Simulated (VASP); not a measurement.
Crystal: ZnCl2.

```
CELL_PARAMETERS angstrom
1.88700 1.08946 5.92167
-1.88700 1.08946 5.92167
0.00000 -2.17892 5.92167
ATOMIC_POSITIONS crystal
Zn 0.00000 0.00000 0.00000
Cl 0.75000 0.75000 0.75000
Cl 0.25000 0.25000 0.25000
```

| Item | Value |
| --- | --- |
| Program | VASP 6.6.1 |
| Task | single point |
| Functional | PBE |
| Potentials or basis | VASP PAW PBE potentials, release 64 (Zn, Cl) |
| Cutoff | 520 eV |
| k mesh | 8 × 8 × 8 |
| Occupations | fermi-dirac, width 0.05 eV |
| Spin | no spin polarisation |

On this cell: pressure -5.8 GPa; largest force 1.100 eV/Å; band gap on the k mesh 3.14 eV, indirect (least direct gap 3.21 eV).

The same run follows on a disturbed copy (atoms moved at random, drawn with an rms of 0.05 Å):

```xyz
3
Lattice="1.8870 1.0895 5.9217 -1.8870 1.0895 5.9217 0.0000 -2.1789 5.9217" Properties=species:S:1:pos:R:3 pbc="T T T"
Zn    0.0381   -0.0003   -0.0337
Cl   -0.0073    0.0358   13.3478
Cl    0.0020    0.0618    4.4699
```

Task: What changes?

Result: The energy moves by +0.9 meV/atom; pressure -5.7 GPa; largest force 1.211 eV/Å; band gap on the k mesh 3.12 eV, indirect (least direct gap 3.20 eV).

Forces on the atoms (eV/Å):
```
Zn   0.008 -0.011  0.274
Cl  -0.014  0.017 -1.211
Cl   0.006 -0.006  0.937
```

Stress tensor (GPa, compression positive):
```
-5.92 -0.10 -0.08
-0.10 -5.76  0.05
-0.08  0.05 -5.31
```

Caveats: the cell's inner coordinates are idealised or old, which leaves forces on the atoms.

A k mesh can miss the band edges.

Timing: of two timed runs behind this (PBE single point; inputs of 3 atoms), the shorter took 3.3 min of wall time and the longer 11 min, on one MPI rank of Intel Xeon Platinum 8488C (Sapphire Rapids). Launch command: `mpirun -np 1 vasp_std > vasp.out`. The hosts were shared with other jobs, which can slow a run.
